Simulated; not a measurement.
**Si2W: Re on a W site**

What does a Re on a W site cost in Si2W, and how do its neighbours move? It is set in a cell of 15 host atoms.

Computed with an electronic-structure code (DFT PBE, scalar-relativistic, plane waves, PAW, unless a step's input says otherwise).

1 further run of the same task is left out (set aside as unsound or not needed).

## Step 1: The starting structure

It takes space group I4/mmm (No. 139, tetragonal). The conventional cell has a = 3.229 Å, b = 3.229 Å, c = 7.867 Å, α = 90.00°, β = 90.00°, γ = 90.00°. Si (site symmetry 4mm) is surrounded by 5 Si at 2.60 to 2.64 Å and 5 W at 2.63 Å. W (site symmetry 4/mmm) is surrounded by 10 Si at 2.63 Å.

Coordinates:

```cif
data_structure
_symmetry_space_group_name_H-M 'I4/mmm'
_symmetry_Int_Tables_number 139
_cell_length_a 3.2290
_cell_length_b 3.2290
_cell_length_c 7.8668
_cell_angle_alpha 90.000
_cell_angle_beta 90.000
_cell_angle_gamma 90.000
_cell_volume 82.02
loop_
_atom_site_label
_atom_site_type_symbol
_atom_site_symmetry_multiplicity
_atom_site_Wyckoff_symbol
_atom_site_fract_x
_atom_site_fract_y
_atom_site_fract_z
_atom_site_occupancy
Si1 Si 4 e 0.00000 0.00000 0.33457 1
W1 W 2 a 0.00000 0.00000 0.00000 1
```

It is the result of an earlier relaxation at this level (volume 13.67 Å³/atom; gap on the mesh: none (metal)).

## Step 2: The perfect supercell

input.yaml

```yaml
crystal:
  lattice:
    - [-4.8434929727, -1.6144976576, -3.9334139115]
    - [1.6144976576, -4.8434929727, 3.9334139115]
    - [-1.6144976576, 4.8434929727, 3.9334139115]
  atoms:
    - { symbol: Si, position: [0.4, 0.1345744056, 0.9345744056] }
    - { symbol: Si, position: [0.2, 0.7345744056, 0.1345744056] }
    - { symbol: Si, position: [0.0, 0.3345744056, 0.3345744056] }
    - { symbol: Si, position: [0.6, 0.5345744056, 0.7345744056] }
    - { symbol: Si, position: [0.8, 0.9345744056, 0.5345744056] }
    - { symbol: Si, position: [0.8, 0.2654255944, 0.8654255944] }
    - { symbol: Si, position: [0.6, 0.8654255944, 0.0654255944] }
    - { symbol: Si, position: [0.4, 0.4654255944, 0.2654255944] }
    - { symbol: Si, position: [0.0, 0.6654255944, 0.6654255944] }
    - { symbol: Si, position: [0.2, 0.0654255944, 0.4654255944] }
    - { symbol: W, position: [0.8, 0.6, 0.2] }
    - { symbol: W, position: [0.6, 0.2, 0.4] }
    - { symbol: W, position: [0.4, 0.8, 0.6] }
    - { symbol: W, position: [1.0, 0.0, 0.0] }
    - { symbol: W, position: [0.2, 0.4, 0.8] }
basis:
  ecutwfc: 420
  xc_grid: 2
kpoints:
  mp_grid: { grid: [5, 5, 5], shift: [0.0, 0.0, 0.0] }
hamiltonian:
  xc: pbe
scf:
  occupations: { method: gaussian, width: 0.1 }
output:
  forces: true
  stress: true
  eigenvalues: true
```

The run is started by

```console
$ dft run input.yaml --threads 4 --pin off --max-ram 10240MiB --backend cpu --events-out ev --progress --plain --runs-dir out
```

The session goes on with these runs: relaxing the defect.

Q: Predict the outcome of this session. Wanted: formation energy, neutral; nearest atoms after relaxation, one image of each, neutral.

**Answer**, as computed:

```
                                                  quantity            value
                                 formation energy, neutral          0.21 eV
nearest atoms after relaxation, one image of each, neutral  10 Si at 2.63 Å
```

**Reading.** The neutral defect costs 0.21 eV against the elements. Spin polarisation was off in the neutral run, so a moment could not show there. With 15 host sites the defect feels its images, so energies are good to tenths of an eV at best. A distortion of lower symmetry was not tried. Spin-orbit coupling is left out for Re, W.

Wall time of the runs with 15 atoms in the input, where recorded: PBE single point, 2.4 s; PBE relaxation, 15 s. They ran on 4 threads of virtual AMD Turin (Zen 5). Each time covers all that its run computed. The machines were shared, so the times are rough. The program was a development build.
